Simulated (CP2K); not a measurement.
# NbW under changes of volume

One of the cells (16.911 Å³/atom); the others are scaled copies at fixed shape and fractional positions:

```
W Nb
1.0
     2.79024    0.00000    0.00000
    -0.91508    2.63592    0.00000
     0.00000    0.00000    4.59849
W Nb
1 1
Direct
  0.50000 0.50000 0.50000
  0.00000 0.00000 0.00000
```

The cell comes from a database or a generator and needn't be the stable form of this composition.

| Property | Result |
| --- | --- |
| Program | CP2K 2026.2 |
| Functional | PBE |
| Potentials or basis | POTENTIAL_UZH W GTH-PBE-q14, Nb GTH-PBE-q13; TZVP-MOLOPT-PBE-GTH basis |
| Density cutoff | 6123 eV |
| k mesh | 10 × 10 × 6 |
| Occupations | fermi-dirac, width 0.05 eV |
| Spin | no spin polarisation |

| volume (Å³/atom) | energy over the lowest point (meV/atom) | pressure (GPa) |
| --- | --- | --- |
| 15.896 | ? | ? |
| 16.234 | 23.86 | 11.1 |
| 16.572 | 6.40 | 5.6 |
| 16.911 | 0.00 | 0.6 |
| 17.249 | 3.58 | -3.8 |
| 17.587 | 16.13 | -7.8 |
| 17.925 | 36.76 | -11.5 |

What does the run at 15.896 Å³/atom give?

Energy over the lowest point 53.62 meV/atom; pressure 17.2 GPa.

Worked out: A Birch-Murnaghan fit of order 3 (a polynomial in V^(-2/3)) to the other rows has its minimum at 16.95 Å³/atom with B0 = V·E''(V) = 233 GPa and B' = 4.2 at fixed shape and positions, which overstates the stiffness. It gives 53.60 meV/atom at 15.896 Å³/atom, against the run's 53.62, and -dE/dV = 17.2 GPa, against 17.2.

Energies are extrapolated to zero smearing.

Caveats: the basis of atomic orbitals isn't converged, which shifts pressures, moduli and gaps.

Timing: 7 timed runs behind this (PBE single point; inputs of 2 atoms) took 2.1 to 3.3 min of wall time each (median 2.3 min), on one thread of Intel Xeon Platinum 8488C (Sapphire Rapids). Launch command: `OMP_NUM_THREADS=1 cp2k.psmp -i nbw_eos.inp -o nbw_eos.out`. The hosts were shared with other jobs.
